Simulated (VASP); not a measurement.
Set up this calculation in VASP 6.6.1, as the native input.

* Task: single point
* Functional: PBE
* Potentials or basis: VASP PAW PBE potentials, release 64 (Sr_sv, Hf_pv, O)
* Cutoff: 520 eV
* k mesh: 6 × 6 × 6
* Occupations: gaussian, width 0.02 eV
* Spin: no spin polarisation
* Dipole correction: no
* Further INCAR settings: ALGO = Fast; EDIFF = 1e-06; NBANDS = 27

The structure of SrHfO3 lies in POSCAR:

```
SrHfO3
1.0
    4.1503266781      0.0000000000      0.0000000000
    0.0000000000      4.1503266781      0.0000000000
    0.0000000000      0.0000000000      4.1503266781
Sr Hf O
1 1 3
Direct
    0.5000000000      0.5000000000      0.5000000000
    0.0000000000      0.0000000000      0.0000000000
    0.5000000000      0.0000000000      0.0000000000
    0.0000000000      0.5000000000      0.0000000000
    0.0000000000      0.0000000000      0.5000000000
```

One way to write it, as run:

INCAR

```
ALGO = Fast
EDIFF = 1E-6
ENCUT = 520
GGA = PE
ISIF = 2
ISMEAR = 0
LASPH = True
LCHARG = False
LREAL = False
LWAVE = False
NBANDS = 27
NELM = 100
PREC = Accurate
SIGMA = 0.02
```

KPOINTS

```
k-points
0
Gamma
  6 6 6
```

Potentials or basis: VASP PAW PBE potentials, release 64 (Sr_sv, Hf_pv, O).

Launch:

```console
$ cat potpaw_PBE.64/Sr_sv/POTCAR potpaw_PBE.64/Hf_pv/POTCAR potpaw_PBE.64/O/POTCAR > POTCAR
$ mpirun -np 1 vasp_std > vasp.out
```

It gave:

```
Pressure               : -1.4 GPa
Band gap on the k mesh : 3.72 eV, indirect (least direct gap 4.05 eV)
```

Caveat: spin-orbit coupling is left out, which moves the levels of the heavy elements.

It took 28 s on 1 thread of Intel(R) Xeon(R) Platinum 8488C (Sapphire Rapids), with other jobs on the host, peak memory 0.19 GiB.
